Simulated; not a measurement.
# Sn2Ir (Fm-3m): convergence with k mesh

Aim: find how far k mesh must go before the results for Sn2Ir settle, at LDA. This setting moves, with any that are tied to it; all else stays.

Everything below comes from runs of the program. Logs are shortened: lines on timing, memory, paths and dates and some standing lists are left out, and cuts for length are marked.

## (1) The crystal as given

The structure is cubic, space group Fm-3m (No. 225). The conventional cell has a = 6.338 Å, b = 6.338 Å, c = 6.338 Å, α = 90.00°, β = 90.00°, γ = 90.00°. Ir (site symmetry m-3m) is surrounded by 8 Sn at 2.74 Å. Sn (site symmetry -43m) has 4 Ir at 2.74 Å as nearest neighbours.

## (2) With k mesh 2 × 2 × 2

Contents of input.yaml:

```yaml
crystal:
  lattice:
    - [0.0, 3.169, 3.169]
    - [3.169, 0.0, 3.169]
    - [3.169, 3.169, 0.0]
  atoms:
    - { symbol: Ir, position: [0.0, 0.0, 0.0] }
    - { symbol: Sn, position: [0.75, 0.75, 0.75] }
    - { symbol: Sn, position: [0.25, 0.25, 0.25] }
hamiltonian:
  xc: lda
  pseudopotentials: { kind: paw }
kpoints:
  mp_grid: { grid: [2, 2, 2] }
scf:
  occupations: { method: gaussian, width: 0.1 }
output:
  forces: true
  stress: true
  eigenvalues: true
```

Potentials or basis: built-in PAW.

Started as:

```console
> dft run input.yaml --threads 2 --pin off --max-ram 5632MiB --backend cpu --events-out ev --progress --plain --runs-dir out
```

Run time: 0.5 s. Hardware: 2 threads of Arm Neoverse V2, shared host; peak memory 0.28 GiB.

What came out:

```yaml
Free_energy: -23422.9900 eV
Pressure: -5.0 GPa
Band_gap_on_the_k_mesh: none (metal or under the smearing width)
```

## (3) With k mesh 3 × 3 × 3

Edit input.yaml of step 2 so:

```diff
@@ -13,3 +13,3 @@
 kpoints:
-  mp_grid: { grid: [2, 2, 2] }
+  mp_grid: { grid: [3, 3, 3] }
 scf:
```

Potentials or basis: built-in PAW.

Started as:

```console
> dft run input.yaml --threads 2 --pin off --max-ram 5632MiB --backend cpu --events-out ev --progress --plain --runs-dir out
```

Wall time 0.5 s (2 threads of Arm Neoverse V2, shared host); peak memory 0.28 GiB.

What came out:

* Free energy: -23423.2010 eV
* Pressure: -2.6 GPa
* Band gap on the k mesh: none (metal or under the smearing width)

## (4) With k mesh 4 × 4 × 4

Edit input.yaml of step 3 so:

```diff
@@ -13,3 +13,3 @@
 kpoints:
-  mp_grid: { grid: [3, 3, 3] }
+  mp_grid: { grid: [4, 4, 4] }
 scf:
```

Started as:

```console
> dft run input.yaml --threads 2 --pin off --max-ram 5632MiB --backend cpu --events-out ev --progress --plain --runs-dir out
```

Wall time 0.63 s (2 threads of Arm Neoverse V2, shared host); peak memory 0.29 GiB.

What came out:

| Property | Result |
| --- | --- |
| Free energy | -23423.2670 eV |
| Pressure | -3.2 GPa |
| Band gap on the k mesh | none (metal or under the smearing width) |

## (5) With k mesh 5 × 5 × 5

Edit input.yaml of step 4 so:

```diff
@@ -13,3 +13,3 @@
 kpoints:
-  mp_grid: { grid: [4, 4, 4] }
+  mp_grid: { grid: [5, 5, 5] }
 scf:
```

Started as:

```console
> dft run input.yaml --threads 2 --pin off --max-ram 5632MiB --backend cpu --events-out ev --progress --plain --runs-dir out
```

Run time: 0.71 s. Hardware: 2 threads of Arm Neoverse V2, shared host; peak memory 0.29 GiB.

Results:

```
Free energy            : -23423.3299 eV
Pressure               : -1.9 GPa
Band gap on the k mesh : none (metal or under the smearing width)
```

## (6) With k mesh 7 × 7 × 7

Edit input.yaml of step 5 so:

```diff
@@ -13,3 +13,3 @@
 kpoints:
-  mp_grid: { grid: [5, 5, 5] }
+  mp_grid: { grid: [7, 7, 7] }
 scf:
```

Potentials or basis: built-in PAW.

Started as:

```console
> dft run input.yaml --threads 2 --pin off --max-ram 5632MiB --backend cpu --events-out ev --progress --plain --runs-dir out
```

Wall time 1.1 s (2 threads of Arm Neoverse V2, shared host); peak memory 0.33 GiB.

Results (log left out):

```yaml
Free_energy: -23423.3482 eV
Pressure: -2.5 GPa
Band_gap_on_the_k_mesh: none (metal or under the smearing width)
```

## (7) With k mesh 8 × 8 × 8

Edit input.yaml of step 6 so:

```diff
@@ -13,3 +13,3 @@
 kpoints:
-  mp_grid: { grid: [7, 7, 7] }
+  mp_grid: { grid: [8, 8, 8] }
 scf:
```

Started as:

```console
> dft run input.yaml --threads 2 --pin off --max-ram 5632MiB --backend cpu --events-out ev --progress --plain --runs-dir out
```

It took 1.4 s on 2 threads of Arm Neoverse V2, shared host; peak memory 0.34 GiB.

It converged, with:

- Free energy: -23423.3305 eV
- Pressure: -2.1 GPa
- Band gap on the k mesh: none (metal or under the smearing width)

## (8) With k mesh 10 × 10 × 10

Edit input.yaml of step 7 so:

```diff
@@ -13,3 +13,3 @@
 kpoints:
-  mp_grid: { grid: [8, 8, 8] }
+  mp_grid: { grid: [10, 10, 10] }
 scf:
```

Started as:

```console
> dft run input.yaml --threads 2 --pin off --max-ram 5632MiB --backend cpu --events-out ev --progress --plain --runs-dir out
```

Run time: 2.1 s. Hardware: 2 threads of Arm Neoverse V2, shared host; peak memory 0.36 GiB.

Results (log left out):

```
Free energy            : -23423.3469 eV
Pressure               : -2.1 GPa
Band gap on the k mesh : none (metal or under the smearing width)
```

## (9) With k mesh 12 × 12 × 12

Edit input.yaml of step 8 so:

```diff
@@ -13,3 +13,3 @@
 kpoints:
-  mp_grid: { grid: [10, 10, 10] }
+  mp_grid: { grid: [12, 12, 12] }
 scf:
```

Potentials or basis: built-in PAW.

Started as:

```console
> dft run input.yaml --threads 2 --pin off --max-ram 5632MiB --backend cpu --events-out ev --progress --plain --runs-dir out
```

The log of the run:

```text
Warning: RAYON_NUM_THREADS=2 ignored (pool sized by the plan → 2); use --threads N
Engine: dft, aarch64-unknown-linux-gnu
Pseudopotentials: kind: paw
Pseudopotential: Ir, paw, valence charge 17, recommended cutoff 420 eV (normal), Ir.paw
Pseudopotential: Sn, paw, valence charge 14, recommended cutoff 420 eV (normal), Sn.paw
Functional definition: SPW92
  exchange = slater_x
  correlation = pw_c
Crystal: 3 atoms, lattice volume = 63.650 Å³
Basis set: ecut = 420 eV, 1243 PW (Γ)
Bands: 27, of which v1, the nominal top of the filled ones, is band 23 counted from 1 (22 counted from 0)
Symmetry: 48 space group operations
Space group: Fm-3m (ITA 225), of the structure as read, at distance tolerance 4.0e-5 Å
k-points: 72 of 1728
Non-local potential: Ir, projectors of the file, l = 0: 3, l = 1: 2, l = 2: 2, l = 3: 1
Non-local potential: Sn, projectors of the file, l = 0: 2, l = 1: 2, l = 2: 2, l = 3: 2
PAW form: soft (Blöchl's): semilocal exchange-correlation on the pseudo side does not see the compensation charge
PAW frozen core: Ir, regenerated for the run's functional, and the local potential with it (the file was generated under x = pbe(κ = 0.804, μ = 0.2195149727645171), c = pbe(β = 0.06672455060314922))
PAW frozen core: Sn, regenerated for the run's functional, and the local potential with it (the file was generated under x = pbe(κ = 0.804, μ = 0.2195149727645171), c = pbe(β = 0.06672455060314922))
PAW one-centre angular grid: Ir, 590 points (default); XC on 64 Gauss nodes
PAW one-centre angular grid: Sn, 590 points (default); XC on 64 Gauss nodes
Initial density: superposition of atomic densities (neutral atoms: chi_scale 0, normalization atom), corrected by the library's trained network
Initial wavefunctions: pseudopotential atomic-orbital guess
Functional: x = slater, c = lda
SCF iter   1: F=—  HF=-23423.346158 eV  |F-HF|=—  |Δ(HF+E_count)|=         —  Δρ=8.20e-3  dr2=1.81e-2  ethr=1.77e-3  ⟨swp⟩=6.0  Hψ=8246  notcnv=0
preconditioner: auto → LDOS  [metal: Δε(μ)=0.023 eV  Ē_g=16.881 eV  σ=0.100 eV  W_gap=0.13  n_scr=14 (ndim 8)  ℏωp=28.3 eV  f_vac=0.036  D(μ)=1.82/eV (n_scr^D=14)  β→1.0]
SCF iter   2: F=—  HF=-23423.343708 eV  |F-HF|=—  |Δ(HF+E_count)|=   2.45e-3  Δρ=3.45e-3  dr2=6.84e-3  ethr=4.03e-5  ⟨swp⟩=2.0  Hψ=4146  notcnv=0  defer=27
SCF iter   3: F=—  HF=-23423.340389 eV  |F-HF|=—  |Δ(HF+E_count)|=   3.32e-3  Δρ=7.51e-4  dr2=2.36e-4  ethr=1.52e-5  ⟨swp⟩=2.0  Hψ=3242  notcnv=0  defer=27
SCF iter   4: F=—  HF=-23423.340335 eV  |F-HF|=—  |Δ(HF+E_count)|=   5.36e-5  Δρ=1.61e-4  dr2=1.08e-5  ethr=5.24e-7  ⟨swp⟩=2.1  Hψ=3462  notcnv=0  defer=27
SCF iter   5: F=—  HF=-23423.340334 eV  |F-HF|=—  |Δ(HF+E_count)|=   1.49e-6  Δρ=3.59e-5  dr2=6.13e-7  ethr=2.40e-8  ⟨swp⟩=2.0  Hψ=3473  notcnv=0  defer=27
SCF iter   6: F=-23423.340334 eV  HF=-23423.340334 eV  |F-HF|=3.55e-9  |Δ(HF+E_count)|=   5.39e-8  Δρ=5.68e-6  dr2=1.31e-8  ethr=2.22e-10  ⟨swp⟩=6.7  Hψ=8544  notcnv=0
SCF 1 converged in 6 iterations: F = -23423.340334 eV  dr2 = 1.31e-8
SCF converged after 6 iterations
Free energy (F): -23423.340334 eV
Harris-Foulkes:  -23423.340334 eV  (|F-HF|=3.55e-9)
Internal energy: -23423.331248 eV  (E = F + TS)
E sigma→0 (E₀):  -23423.335791 eV
Entropy (-TS):   -0.009086 eV (-3.029 meV/atom)
Fermi energy:    14.446199 eV
--- Per-component energies (eV) ---
  E_band       = -315.535492
  E_kinetic    = 1005.546128
  E_local      = -3274.855549  (includes V_loc(G=0)·N_el)
  E_nonlocal   = 26.396869
  E_hartree    = 1692.076339
  E_xc         = -1025.080693
  E_vxc        = -498.424535  (∫ρ·V_xc dr)
  E_paw        = -16949.309552  (= ΣΔE_a)
  E_vpaw       = -958.344451  (= ΣTr[D̂ρ^β])
  E_aug_tail   = 0.000050  (compensation charges beyond the density's cutoff)
  E_ewald      = -4899.366238
  E_core_change = 1.261399  (= ΣΔE_core)
  E_smearing   = -0.009086  (= −TS)
  E_closure    = -0.000000  (closes the sum)
  Σ components = -23423.340334   (vs F -23423.340334, Δ=0.00e0)
--- Forces (eV/Å), atoms counted from 1 ---
  atom   1  Ir    -0.00000000     0.00000000    -0.00000000
  atom   2  Sn     0.00000000    -0.00000000     0.00000000
  atom   3  Sn     0.00000000    -0.00000000     0.00000000
  max |Σ_I F_I| component: 4.16e-17 eV/Å
--- Stress (GPa, compression-positive) ---
       -2.105273       0.000000       0.000000
        0.000000      -2.105273       0.000000
        0.000000      -0.000000      -2.105273
  P = ⅓ Tr σ = -2.1053 GPa (-21.053 kbar)
--- Band table (eV; the first three rows and the last of 72) ---
  k-point 0: bands = ["-77.1368", "-33.9972", "-33.9972", "-33.9972", "-6.9709", "-6.9709", "-6.8501", "-6.8501", "-6.8501", "-6.6886", "-6.6886", "-6.6886", "-6.5530", "-6.5530", "2.8597", "10.0600", "10.0600", "10.0600", "12.0781", "12.3430", "12.3430", "18.0627", "18.0627", "18.0627", "18.3854", "18.3854", "18.3854"]
  k-point 1: bands = ["-77.1368", "-33.9972", "-33.9972", "-33.9972", "-6.9639", "-6.9639", "-6.8496", "-6.8473", "-6.8473", "-6.6912", "-6.6912", "-6.6901", "-6.5604", "-6.5604", "2.9459", "9.6780", "10.1047", "10.1047", "12.3087", "12.3087", "12.5068", "16.7020", "17.5175", "17.5175", "18.4460", "18.5547", "18.5547"]
  k-point 2: bands = ["-77.1368", "-33.9975", "-33.9972", "-33.9972", "-6.9434", "-6.9434", "-6.8470", "-6.8390", "-6.8390", "-6.6988", "-6.6988", "-6.6954", "-6.5821", "-6.5821", "3.2018", "8.9552", "10.2284", "10.2284", "12.2301", "12.2301", "13.2948", "15.1768", "16.7434", "16.7434", "18.0099", "18.6036", "18.6036"]
  k-point 71: bands = ["-77.1368", "-33.9981", "-33.9981", "-33.9974", "-6.8754", "-6.8754", "-6.8371", "-6.8144", "-6.7637", "-6.7637", "-6.7321", "-6.7128", "-6.6549", "-6.6549", "6.6761", "6.6761", "8.7713", "9.5913", "11.9596", "11.9596", "11.9887", "12.4619", "13.6658", "17.8130", "17.8130", "19.9387", "20.3682"]
```

Wall time 3 s (2 threads of Arm Neoverse V2, shared host); peak memory 0.39 GiB.

Results:

```yaml
Free_energy: -23423.3403 eV
Pressure: -2.1 GPa
Band_gap_on_the_k_mesh: none (metal or under the smearing width)
```

## (10) The series at a glance

```csv
k mesh,"energy less the tightest run, at zero smearing (meV/atom)",pressure (GPa),SCF cycles,CPU time (s),peak memory (GiB)
2 × 2 × 2,122.74,-4.98,8,0.83,0.28
3 × 3 × 3,50.68,-2.55,7,0.84,0.28
4 × 4 × 4,25.80,-3.18,6,1.1,0.29
5 × 5 × 5,3.41,-1.89,6,1.3,0.29
7 × 7 × 7,-3.08,-2.46,6,1.9,0.33
8 × 8 × 8,3.92,-2.12,6,2.6,0.34
10 × 10 × 10,-2.40,-2.15,6,4.1,0.36
12 × 12 × 12,0.00,-2.11,6,5.8,0.39
```

Against the tightest run, the pressure stays within 0.1 GPa from 8 × 8 × 8 on. Not settled before the last step: the energy (to 1 meV/atom). Meshes of other sizes hit other points, so gaps and Fermi surfaces needn't settle smoothly. The tightest run that finished is the yardstick and may itself not be fully converged.

Caveats: the PAW data sets come from PBE, with cores solved anew for the run's functional, which leaves a small shift of forces and pressure.
